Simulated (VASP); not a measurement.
Input of a VASP 6.6.1 run:

File INCAR:

```
SYSTEM = SrAlGeH
ALGO = Normal
EDIFF = 1E-6
ENCUT = 500
GGA = PE
ISIF = 2
ISMEAR = 0
LASPH = .TRUE.
LCHARG = .FALSE.
LREAL = .FALSE.
LWAVE = .FALSE.
NELM = 100
PREC = Accurate
SIGMA = 0.02
```

The input KPOINTS:

```
k-points
0
G
  4 4 3
  0 0 0
```

The input POSCAR:

```
SrAlGeH
1.0
    4.2657904268      0.0000000000      0.0000000000
   -2.1328952134      3.6942828768      0.0000000000
    0.0000000000      0.0000000000      4.9672680000
Sr Ge Al H
1 1 1 1
Direct
    0.3333333333      0.6666666667      0.0046010000
    0.6666666667      0.3333333333      0.5612960000
    0.0000000000      0.0000000000      0.4580490000
    0.0000000000      0.0000000000      0.1052520000
```

Potentials or basis: VASP PAW PBE potentials, release 64 (Sr_sv_GW, Ge_d_GW, Al_GW, H_GW).

The run is started by

```console
$ cat potpaw_PBE.64/Sr_sv_GW/POTCAR potpaw_PBE.64/Ge_d_GW/POTCAR potpaw_PBE.64/Al_GW/POTCAR potpaw_PBE.64/H_GW/POTCAR > POTCAR
$ mpirun -np 1 vasp_std > vasp.out
```

(1) What does it give for the pressure?

(2) What does it give for the largest force?

(3) Estimate the band gap on the k mesh.

Results:

(1) -0.2 GPa.

(2) 0.036 eV/Å.

(3) 0.98 eV, indirect (least direct gap 1.35 eV).

Caveat: the k mesh is coarse (spacing up to 0.43 Å⁻¹), so the values aren't converged; an odd mesh through Γ misses points on the zone boundary, where band edges often lie.

Timing: the PBE single point behind this (4 atoms in its input) took 32 s of wall time on one MPI rank of Intel Xeon Platinum 8375C (Ice Lake). The host was shared with other jobs, which can slow a run.
